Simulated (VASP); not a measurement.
# ZnO (P6_3/mmc) in VASP: a series of runs, part 3 of 3

VASP 6.6.1. The steps go on from the part before.

## (5) Wannier functions by SCDM, PBE+MBD-FI (atoms moved at random, drawn with an rms of 0.02 Å)

File POSCAR:

```
ZnO
1.0
    3.2879671587      0.0000000000      0.0000000000
   -1.6439835793      2.8474630862      0.0000000000
    0.0000000000      0.0000000000      7.1304413500
Zn O
2 2
Direct
    0.0013960000      0.0018820000      0.2503190000
   -0.0013610000     -0.0035530000      0.7531060000
    0.6668500000      0.3321010000      0.7500200000
    0.3454170000      0.6716730000      0.2511870000
```

File INCAR.step1:

```
SYSTEM = ZnO
ALGO = All
EDIFF = 1E-6
ENCUT = 350
GGA = PE
ISIF = 2
ISMEAR = 0
IVDW = 263
LASPH = .True.
LCHARG = .True.
LREAL = .False.
LWAVE = .True.
NELM = 80
PREC = Accurate
SIGMA = 0.05
```

File INCAR.step2:

```
SYSTEM = ZnO
ALGO = All
EDIFF = 1E-6
ENCUT = 350
GGA = PE
ICHARG = 11
ISIF = 2
ISMEAR = 0
ISTART = 1
ISYM = -1
IVDW = 263
LASPH = .True.
LCHARG = .False.
LREAL = .False.
LSCDM = .True.
LWAVE = .False.
NELM = 80
NUM_WANN = 18
PREC = Accurate
SIGMA = 0.05
```

File KPOINTS:

```
k-points
0
Gamma
  5 5 2
  0 0 0
```

File KPOINTS_OPT:

```
path GMKGALHA,LM,KH
12
line-mode
reciprocal
 0.0000000000  0.0000000000  0.0000000000  G
 0.5000000000  0.0000000000  0.0000000000  M

 0.5000000000  0.0000000000  0.0000000000  M
 0.3333333333  0.3333333333  0.0000000000  K

 0.3333333333  0.3333333333  0.0000000000  K
 0.0000000000  0.0000000000  0.0000000000  G

 0.0000000000  0.0000000000  0.0000000000  G
 0.0000000000  0.0000000000  0.5000000000  A

 0.0000000000  0.0000000000  0.5000000000  A
 0.5000000000  0.0000000000  0.5000000000  L

 0.5000000000  0.0000000000  0.5000000000  L
 0.3333333333  0.3333333333  0.5000000000  H

 0.3333333333  0.3333333333  0.5000000000  H
 0.0000000000  0.0000000000  0.5000000000  A

 0.5000000000  0.0000000000  0.5000000000  L
 0.5000000000  0.0000000000  0.0000000000  M

 0.3333333333  0.3333333333  0.0000000000  K
 0.3333333333  0.3333333333  0.5000000000  H
```

File KPOINTS_WAN:

```
path GMKGALHA,LM,KH
12
line-mode
reciprocal
 0.0000000000  0.0000000000  0.0000000000  G
 0.5000000000  0.0000000000  0.0000000000  M

 0.5000000000  0.0000000000  0.0000000000  M
 0.3333333333  0.3333333333  0.0000000000  K

 0.3333333333  0.3333333333  0.0000000000  K
 0.0000000000  0.0000000000  0.0000000000  G

 0.0000000000  0.0000000000  0.0000000000  G
 0.0000000000  0.0000000000  0.5000000000  A

 0.0000000000  0.0000000000  0.5000000000  A
 0.5000000000  0.0000000000  0.5000000000  L

 0.5000000000  0.0000000000  0.5000000000  L
 0.3333333333  0.3333333333  0.5000000000  H

 0.3333333333  0.3333333333  0.5000000000  H
 0.0000000000  0.0000000000  0.5000000000  A

 0.5000000000  0.0000000000  0.5000000000  L
 0.5000000000  0.0000000000  0.0000000000  M

 0.3333333333  0.3333333333  0.0000000000  K
 0.3333333333  0.3333333333  0.5000000000  H
```

Potentials or basis: VASP PAW PBE potentials, release 64 (Zn, O).

Command:

```bash
> cat potpaw_PBE.64/Zn/POTCAR potpaw_PBE.64/O/POTCAR > POTCAR
> cp INCAR.step1 INCAR
> mpirun -np 1 vasp_std > vasp.out
> cp INCAR.step2 INCAR
> mpirun -np 1 vasp_std > vasp.out
```

OUTCAR:

```text
SYSTEM = ZnO
   EDIFF = 1E-6
   ENCUT = 350
   GGA = PE
   ICHARG = 11
   ISIF = 2
   ISMEAR = 0
   ISTART = 1
   ISYM = -1
   IVDW = 263
   LASPH = .True.
   LREAL = .False.
   NELM = 80
   PREC = Accurate
  IVDW = 263

 ion  position               nearest neighbor table
   1  0.001  0.002  0.250-   4 1.87   4 1.91   4 1.92
   2  0.999  0.996  0.753-   3 1.89   3 1.90   3 1.90
   3  0.667  0.332  0.750-   2 1.89   2 1.90   2 1.90
   4  0.345  0.672  0.251-   1 1.87   1 1.91   1 1.92

IMPORTANT INFORMATION: All symmetrisations will be switched off!
[... 772 lines left out ...]
  Direction    XX          YY          ZZ          XY          YZ          ZX
  --------------------------------------------------------------------------------------
  -------------------------------------------------------------------------------------
  Total      -4.47252    -4.54807    -4.75172     0.37240     0.00179    -0.00225
  in kB    -107.33990  -109.15299  -114.04062     8.93763     0.04301    -0.05396
  external pressure =     -110.18 kB  Pullay stress =        0.00 kB

 VOLUME and BASIS-vectors are now :
 -----------------------------------------------------------------------------
  energy-cutoff  :      350.00
  volume of cell :       66.76
      direct lattice vectors                 reciprocal lattice vectors
     3.287967159  0.000000000  0.000000000     0.304139291  0.175594901  0.000000000
    -1.643983579  2.847463086  0.000000000     0.000000000  0.351189803  0.000000000
     0.000000000  0.000000000  7.130441350     0.000000000  0.000000000  0.140243773

 POSITION                                       TOTAL-FORCE (eV/Angst)
 -----------------------------------------------------------------------------------
      0.00150      0.00536      1.78488         0.375212      0.132551      0.022836
      1.64535      2.83735      5.36998         0.012566      0.080641     -0.042569
      1.64661      0.94565      5.34797        -0.013302     -0.080349      0.045110
      0.03150      1.91256      1.79107        -0.374476     -0.132843     -0.025377
 -----------------------------------------------------------------------------------
    total drift:                               -0.000634      0.002244      0.004496

  FREE ENERGIE OF THE ION-ELECTRON SYSTEM (eV)
  ---------------------------------------------------
  free  energy   TOTEN  =       -17.6017547473 eV

  energy  without entropy=      -17.6017547473  energy(sigma->0) =      -17.60175475
```

OSZICAR.step1:

```text
N       E                     dE             d eps       ncg     rms           ort
DAV:   1     0.246585115452E+03    0.24659E+03   -0.15323E+04   572   0.173E+03
DAV:   2     0.584969913792E+01   -0.24074E+03   -0.23078E+03   572   0.358E+02
DAV:   3    -0.204056653974E+02   -0.26255E+02   -0.26122E+02   572   0.132E+02
DAV:   4    -0.208619739034E+02   -0.45631E+00   -0.45570E+00   572   0.190E+01
DAV:   5    -0.208658926361E+02   -0.39187E-02   -0.39182E-02   572   0.160E+00
SDA:   6    -0.925397774492E+01    0.11612E+02   -0.39182E-02   572   0.458E+02   0.000E+00
CGA:   7    -0.162159410673E+02   -0.69620E+01   -0.68582E+01   572   0.190E+01  -0.340E+00
CGA:   8    -0.167394083243E+02   -0.52347E+00   -0.52674E+00   572   0.778E+00  -0.313E-01
CGA:   9    -0.169529346039E+02   -0.21353E+00   -0.21415E+00   572   0.194E+00  -0.692E-02
CGA:  10    -0.170078846253E+02   -0.54950E-01   -0.55026E-01   572   0.304E-01  -0.776E-03
CGA:  11    -0.170174905991E+02   -0.96060E-02   -0.96050E-02   572   0.424E-02   0.175E-04
CGA:  12    -0.170188452594E+02   -0.13547E-02   -0.13527E-02   572   0.623E-03   0.209E-04
CGA:  13    -0.170190360666E+02   -0.19081E-03   -0.19052E-03   572   0.139E-03   0.439E-05
CGA:  14    -0.170190739562E+02   -0.37890E-04   -0.37765E-04   572   0.259E-04   0.487E-05
CGA:  15    -0.170190818812E+02   -0.79250E-05   -0.79316E-05   572   0.627E-05  -0.134E-06
CGA:  16    -0.170190832308E+02   -0.13496E-05   -0.13716E-05   572   0.109E-05   0.698E-06
CGA:  17    -0.170190836462E+02   -0.41547E-06   -0.41028E-06   572   0.196E-06   0.579E-07
   1 F= -.17602045E+02 E0= -.17602045E+02  d E =-.456460E-14
```

Wall time 2.3 min (1 thread of Intel Xeon Platinum 8488C (Sapphire Rapids), shared host); peak memory 0.23 GiB.

The run converged, but a check on its numbers failed (symmetry, net force, bounds or a known fault of this set-up), so they aren't taken as properties of the crystal.

Caveat: the k mesh is coarse (spacing up to 0.44 Å⁻¹), so the values aren't converged; the cutoff lies under the usual one of these potentials, so the numbers hold a large basis-set error.

## (6) Equation of state, PBEsol

File run.py:

```python
from ase import Atoms
from ase.calculators.vasp import Vasp
from ase.eos import EquationOfState
from ase.io import Trajectory
from ase.units import GPa

atoms = Atoms(
    ['Zn', 'Zn', 'O', 'O'],
    cell=[[3.2879671587, 0.0, 0.0], [-1.6439835793, 2.8474630862, 0.0], [0.0, 0.0, 7.13044135]],
    scaled_positions=[[0.0, 0.0, 0.25], [0.0, 0.0, 0.75], [0.6666666667, 0.3333333333, 0.75], [0.3333333333, 0.6666666667, 0.25]],
    pbc=True,
)
calc = Vasp(
    directory='calc',
    xc='pbesol',
    pp='PBE',
    setups={'base': 'minimal', 'Zn': '_GW', 'O': '_GW'},
    prec='Accurate',
    encut=550,
    ediff=1e-06,
    ismear=0,
    sigma=0.05,
    lreal='Auto',
    lasph=True,
    nelm=80,
    algo='Normal',
    isif=2,
    lwave=False,
    lcharg=False,
    nelmdl=-12,
    kpts=[9, 9, 4],
    gamma=True,
)
atoms.calc = calc
cell = atoms.cell.copy()
volumes, energies = [], []
traj = Trajectory('eos.traj', 'w')
for x in [0.94, 0.96, 0.98, 1.0, 1.02, 1.04, 1.06]:
    atoms.set_cell(cell * x ** (1 / 3), scale_atoms=True)
    volumes.append(atoms.get_volume())
    energies.append(atoms.get_potential_energy())
    traj.write(atoms)
    print(f'{x:5.2f} {volumes[-1]:12.5f} {energies[-1]:14.6f}')

v0, e0, B = EquationOfState(volumes, energies, eos='birchmurnaghan').fit()
print(f'V0 = {v0:.4f} A^3, E0 = {e0:.6f} eV, B = {B / GPa:.2f} GPa')
```

Potentials or basis: VASP PAW PBE potentials, release 64 (Zn_GW, O_GW).

Command:

```bash
> python run.py
```

Run time: 24 min. Hardware: 1 thread of Intel Xeon Platinum 8488C (Sapphire Rapids), shared host; peak memory 0.22 GiB.

Results (log left out):

| Item | Value |
| --- | --- |
| Equilibrium volume | 15.89 Å³/atom |
| Bulk modulus at fixed shape and positions | 100 GPa |
| Pressure derivative of the bulk modulus | 4.3 |

Energy against volume, from the lowest point:
```tsv
volume (Å³/atom)	energy (meV/atom)
15.688	0.48
16.022	0.00
16.356	3.77
16.689	11.25
17.023	22.09
17.357	35.93
17.691	52.49
```

Caveat: the cell was scaled at fixed shape and fractional positions, which overstates the stiffness of a crystal with free parameters, most of all of layers and chains; the PAW data sets were made with another functional, which shifts forces and pressure a little.
